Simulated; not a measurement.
**How far is PAW off for NaIn?**

```xyz
4
Lattice="0.0000 3.6660 3.6660 3.6660 0.0000 3.6660 3.6660 3.6660 0.0000" Properties=species:S:1:pos:R:3 pbc="T T T"
Na    0.0000    0.0000    0.0000
Na    1.8330    1.8330    1.8330
In    3.6660    3.6660    3.6660
In    5.4990    5.4990    5.4990
```

Atoms are numbered in the order listed.

The cell is COD entry 1538895, as deposited and not checked against the literature; nothing was relaxed.

No spin–orbit coupling, which matters for the heavy atoms here.

Levels of theory: DFT, PBEsol, PAW with the program's default frozen-core files, scalar-relativistic; DFT, PBEsol, all-electron PAW with datasets made for the crystal, scalar-relativistic; DFT, PBEsol, all-electron LAPW, scalar-relativistic.

For PAW: a Γ-centred 9×9×9 k mesh, Fermi–Dirac smearing of 0.08 eV, cutoff 420 eV, no spin polarisation; the PAW files were made with PBE, and the program remakes their frozen cores for this functional. The crystal-made all-electron datasets (AE datasets) take a cutoff of 240 eV at this cell. LAPW targets a basis error of 1 meV/atom. The runs share mesh, smearing and spin set-up. Plane-wave (PAW) pressures include the program's estimate of the Pulay term.

Stress and pressure are positive in compression.

Levels count from the Fermi level.

```
                      quantity     PAW  AE datasets    LAPW
                pressure (GPa)   -0.18        -0.18   -0.18
highest filled level at K (eV)  -1.426       -1.427  -1.427
  lowest empty level at K (eV)   0.174        0.174   0.174
highest filled level at Γ (eV)  -0.650       -0.650  -0.650
  lowest empty level at Γ (eV)   0.607        0.607   0.607
highest filled level at X (eV)  -0.102       -0.102  -0.102
  lowest empty level at X (eV)   6.007        6.008   6.007
```

PAW's pressure differs from the LAPW value by about 0.01 GPa or less.

Timing: 3 timed runs behind this (inputs of 4 atoms) needed 26 to 70 s of wall time each, on one thread of Arm Neoverse V1. Launch command: `dft run input.yaml --threads 1 --pin off --max-ram 4096MiB --backend cpu --events-out ev --progress --plain --runs-dir out`. The hosts were shared with other jobs. The program was a development build.
